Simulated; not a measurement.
# KMnF3: a fit and a missing row

KMnF3, Pm-3m, a = 4.277 Å. The structure is a COD entry; whether it is the stable form wasn't checked. The program: PBE+U, PAW, 420 eV, Γ-centred 6×6×6 mesh on 5 atoms, Gaussian smearing 0.02 eV; U_eff Mn 3.90 eV; collinear spin, largest moment 4.3 μB. Symmetry fixes shape and atoms, so the cell is only scaled; pressure is positive in compression.

| V (Å³/atom) | P (GPa) |
| --- | --- |
| 13.770 | 10.25 |
| 14.239 | 7.01 |
| 14.709 | 4.27 |
| 15.178 | 1.97 |
| 15.647 | 0.02 |
| 16.117 | -1.63 |
| 16.586 | -3.02 |
| 17.212 | ? |

Q: Take V0 = 15.647 Å³/atom, count pressures from its P0 = 0.02 GPa, fit the third-order Birch–Murnaghan form to the other rows, and predict the missing pressure.

A: With the Eulerian strain f = ½[(V0/V)^(2/3) − 1] and y = (P − P0)/[3f(1 + 2f)^(5/2)], the form is the line y = B0 + 1.5 B0 (B0′ − 4) f. Rows (f, y): 0.04446, 62.0; 0.03244, 61.4; 0.02104, 60.7; 0.01025, 60.3; -0.00977, 59.1; -0.01905, 58.6. Means f = 0.01323, y = 60.350; Σ(Δf)² = 0.002985, ΣΔfΔy = 0.1598; the slope is their ratio. y = 59.64 + 53.54 f GPa, so B0 = 59.6 GPa and B0′ = 4 + 2 × (53.54)/(3 × 59.64) = 4.60. At V = 17.212, f = -0.03079, y = 57.99 and P = -4.55 GPa. The run gave -4.56 GPa, so the fit is 0.01 GPa too high, a small miss on the scale of the series. The form still works here, 22 % of the fitted range beyond its end.

The state reached may not be the lowest one. The cell holds one magnetic atom, so it can only be ferromagnetic; an antiferromagnetic order may lie lower.

Symmetry holds off the tilts and polar distortions that many cubic perovskites undergo.

Wall-clock times with 5 atoms in the input, where recorded: PBE+U single point (7 runs), 12 to 15 s each; PBE+U cell relaxation, 56 s. They ran on one thread (processor not recorded). This isn't a like-for-like benchmark. The program was a development build.
